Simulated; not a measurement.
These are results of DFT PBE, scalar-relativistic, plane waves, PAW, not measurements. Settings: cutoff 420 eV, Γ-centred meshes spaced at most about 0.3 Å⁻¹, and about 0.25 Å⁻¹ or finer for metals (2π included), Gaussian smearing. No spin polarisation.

Each guess is relaxed in cell and atoms at zero pressure, on a coarse mesh first where it starts far from rest and then on a converged one. The steps can't lower the symmetry of the start, but it can rise. Energies are static (0 K, no zero-point motion).

Two unrelaxed guesses for Bi4Se3:

A.

```yaml
crystal:
  lattice:
    - [6.05193, 0.00000, 0.00000]
    - [0.00000, 6.05193, 0.00000]
    - [0.00000, 0.00000, 6.05193]
  atoms:
    - { symbol: Bi, position: [0.50000, 0.00000, 0.00000] }
    - { symbol: Bi, position: [0.00000, 0.50000, 0.00000] }
    - { symbol: Bi, position: [0.00000, 0.00000, 0.50000] }
    - { symbol: Bi, position: [0.00000, 0.00000, 0.00000] }
    - { symbol: Se, position: [0.00000, 0.50000, 0.50000] }
    - { symbol: Se, position: [0.50000, 0.00000, 0.50000] }
    - { symbol: Se, position: [0.50000, 0.50000, 0.00000] }
```

B.

```yaml
crystal:
  lattice:
    - [5.99826, 0.00000, 0.00000]
    - [-2.99913, 5.19464, 0.00000]
    - [0.00000, 0.00000, 8.02318]
  atoms:
    - { symbol: Bi, position: [0.33333, 0.66667, 0.83264] }
    - { symbol: Bi, position: [0.66667, 0.33333, 0.83264] }
    - { symbol: Bi, position: [0.66667, 0.33333, 0.16736] }
    - { symbol: Bi, position: [0.33333, 0.66667, 0.16736] }
    - { symbol: Se, position: [0.50000, 0.00000, 0.00000] }
    - { symbol: Se, position: [0.00000, 0.50000, 0.00000] }
    - { symbol: Se, position: [0.50000, 0.50000, 0.00000] }
```

Problem. Do they relax into the same structure? If not, which is lower?

Solution. No. A ends lower, by 239 meV/atom. A: Pm-3m at 31.7 Å³/atom → Pm-3m at 32.8 Å³/atom; B: P6/mmm at 35.7 Å³/atom → P6/mmm at 35.9 Å³/atom. Counting Se atoms around Bi (those within 1.25 times the shortest such distance or 1.15 times the sum of covalent radii; the shortest distance is added where it is long for a bond; a slash parts the counts of unlike sites), the end of A has Bi 4/12 from 4.3 Å and the end of B has Bi 3 from 3.6 Å. End of A. Conventional cell: a = 6.125 Å. Around Bi on a site of symmetry 4/mmm lie 2 Bi at 3.06 Å and 4 Se at 3.06 Å; Bi on a site of symmetry m-3m is surrounded by 6 Bi at 3.06 Å; around Se lie 4 Bi at 3.06 Å. End of B. Conventional cell: a = 5.480 Å, c = 9.670 Å. Bi is surrounded by 4 Bi at 3.16–3.24 Å and 3 Se at 3.59 Å; around Se lie 4 Se at 2.74 Å and 4 Bi at 3.59 Å.

Ends held by symmetry can be saddle points. Neither end is the lowest form computed: that has space group R-3m (No. 166), is reached from a cell as deposited in COD and lies 252 meV/atom below the better end. These runs have no spin–orbit coupling, which can matter for Bi. Some types were kept out of the candidates beforehand, so the set may lack a known form.
